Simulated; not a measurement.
# How far is PAW off for CaGa?

```xyz
4
Lattice="2.1248 -5.6663 0.0000 2.1248 5.6663 0.0000 0.0000 0.0000 4.3282" Properties=species:S:1:pos:R:3 pbc="T T T"
Ca    2.1248    1.6357    3.2461
Ca    2.1248   -1.6357    1.0820
Ga    2.1248    4.9297    3.2461
Ga    2.1248   -4.9297    1.0820
```

Atom numbers follow the list: Ca1, Ca2, Ga3, Ga4.

Structure from Materials Project entry mp-6914 (possibly hypothetical), not relaxed further.

Levels of theory: DFT, r2SCAN, PAW with the program's default frozen-core files, scalar-relativistic; DFT, r2SCAN, all-electron PAW with datasets made for the crystal, scalar-relativistic; DFT, r2SCAN, all-electron LAPW, scalar-relativistic.

For PAW: a Γ-centred 9×9×9 k mesh, Fermi–Dirac smearing of 0.05 eV, cutoff 500 eV, no spin polarisation; the PAW files were made with PBE, and the program remakes their frozen cores for this functional. The crystal-made all-electron datasets (AE datasets) take a cutoff of 260 eV at this cell. LAPW targets a basis error of 1 meV/atom. The runs share mesh, smearing and spin set-up. Plane-wave (PAW) pressures include the program's estimate of the Pulay term.

Stress and pressure are positive in compression.

In a metal, gradients converge slowly with the k mesh: the values move by tens of per cent from one mesh to another, at times in sign, so only the comparison on one mesh counts.

Levels count from the Fermi level.

| quantity | PAW | AE datasets | LAPW |
| --- | --- | --- | --- |
| pressure (GPa) | -0.04 | -0.04 | -0.04 |
| stress xx (GPa) | -0.25 | -0.25 | -0.25 |
| stress yy (GPa) | 0.19 | 0.19 | 0.18 |
| stress zz (GPa) | -0.06 | -0.06 | -0.06 |
| force on Ga3, y (eV/Å) | -0.042 | -0.041 | -0.041 |
| highest filled level at C0 (eV) | -0.216 | -0.215 | -0.215 |
| lowest empty level at C0 (eV) | 0.228 | 0.228 | 0.228 |
| highest filled level at Z (eV) | -1.064 | -1.065 | -1.065 |
| lowest empty level at Z (eV) | 0.489 | 0.489 | 0.489 |
| highest filled level at A0 (eV) | -1.130 | -1.131 | -1.131 |
| lowest empty level at A0 (eV) | 1.419 | 1.419 | 1.419 |
| field gradient Vzz at Ca1 (10²¹ V/m²) | 0.83 | 0.83 | – |
| field gradient Vzz at Ga3 (10²¹ V/m²) | ? | ? | – |

Q: Fill in "AE datasets" for the row "field gradient Vzz at Ga3 (10²¹ V/m²)".

A: 5.82.

Q: What belongs in the row "field gradient Vzz at Ga3 (10²¹ V/m²)", column "PAW"?

A: 5.62.

Run times: 3 timed runs behind this (inputs of 4 atoms) took 83 s to 2.4 min of wall time each, on one thread of Intel Xeon Platinum 8375C (Ice Lake). Launch command: `dft run input.yaml --threads 1 --pin off --max-ram 4096MiB --backend cpu --events-out ev --progress --plain --runs-dir out`. The hosts were shared with other jobs. The program was a development build.
